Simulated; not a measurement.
AsP:

```xyz
2
Lattice="1.8426 1.0638 3.3263 -1.8426 1.0638 3.3263 0.0000 -2.1277 3.3263" Properties=species:S:1:pos:R:3 pbc="T T T"
As    0.0000    0.0000    7.7089
P     0.0000    0.0000    2.2700
```

The cell comes from a database or a generator and needn't be the stable form of this composition.

Base run:

| Item | Value |
| --- | --- |
| Program | unnamed code |
| Functional | HSE06 form with a typed share of exact exchange |
| Potentials or basis | built-in PAW |
| Cutoff | 420 eV |
| Density cutoff | 1680 eV |
| k mesh | 5 × 5 × 5 |
| Occupations | fermi-dirac, width 0.05 eV |
| Spin | no spin polarisation |

Its results: band gap on the k mesh 0.60 eV, indirect (least direct gap 1.13 eV); largest force 0.543 eV/Å.

Task: The run is repeated on the same cell with these changes: screening (1/å) from 0.1 to 0.6. What comes out?

Result: Band gap on the k mesh 0.35 eV, indirect (least direct gap 0.88 eV); largest force 0.385 eV/Å.

Caveats: odd divisions of the mesh miss points on the zone boundary, where band edges often lie, so the gap on the mesh can be too wide; the PAW data sets come from PBE, with cores solved anew for the run's functional, which leaves a small shift of forces and pressure.

A k mesh can miss the band edges.

Not every run made on this cell is shown here.

Cost: of two timed runs behind this (inputs of 2 atoms), the shorter needed 10 s of wall time and the longer 23 s, on 2 threads of Intel Xeon 6975P-C (Granite Rapids) or Intel Xeon at 2.7 GHz. Launch command: `dft run input.yaml --threads 2 --pin off --max-ram 5632MiB --backend cpu --events-out ev --progress --plain --runs-dir out`. The hosts were shared with other jobs. The program was a development build.
